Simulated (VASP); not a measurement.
**In2Se3 in VASP: convergence with ENCUT**

The system is In2Se3.

```
In Se
1.0
     3.97541    0.00000    0.00000
     1.98610    3.44403    0.00000
     0.01644    0.02833    9.86408
In Se
2 3
Direct
  0.66973 0.66378 0.18966
  0.33046 0.33642 0.80992
  0.66814 0.67227 0.67814
  0.34033 0.32595 0.32400
  0.99561 0.00296 0.99964
```

The cell comes from a database or a generator and needn't be the stable form of this composition.

The cell isn't the ideal one: atoms moved at random, drawn with an rms of 0.02 Å.

* Program: VASP 6.6.1
* Task: single point
* Functional: PBE
* Potentials or basis: VASP PAW PBE potentials, release 64 (In_d, Se)
* Cutoff: 200 eV
* k mesh: 6 × 6 × 3
* Occupations: gaussian, width 0.02 eV
* Spin: no spin polarisation

These are the settings of the first run; the series varies ENCUT, with any setting tied to it.

Hardware: 1 thread of AMD EPYC 9R45 96-Core Processor (Zen 5) (shared host).

```tsv
ENCUT	energy less the tightest run, at zero smearing (meV/atom)	largest force (eV/Å)	gap on the mesh (eV)	SCF cycles	CPU time (s)	peak memory (GiB)
200 eV	48.01	0.429	0.206	15	30	0.14
250 eV	2.30	0.411	0.208	15	54	0.18
300 eV	1.29	0.407	0.209	15	59	0.19
350 eV	1.03	0.407	0.210	15	66	0.21
400 eV	0.13	0.406	0.211	15	90	0.26
450 eV	-0.07	0.406	0.211	15	100	0.27
500 eV	0.03	0.406	0.211	15	120	0.32
600 eV	0.04	0.406	0.211	15	150	0.38
800 eV	0.00	0.406	0.211	14	270	0.6
```

Against the tightest run, the energy stays within 1 meV/atom from 400 eV on; the largest force stays within 0.005 eV/Å from 300 eV on; the gap on the mesh stays within 0.01 eV from 200 eV on. The tightest run that finished is the yardstick and may itself not be fully converged.

Caveat, for the tightest run too: spin-orbit coupling is left out, which moves the levels of the heavy elements; an odd mesh through Γ misses points on the zone boundary, where band edges often lie.
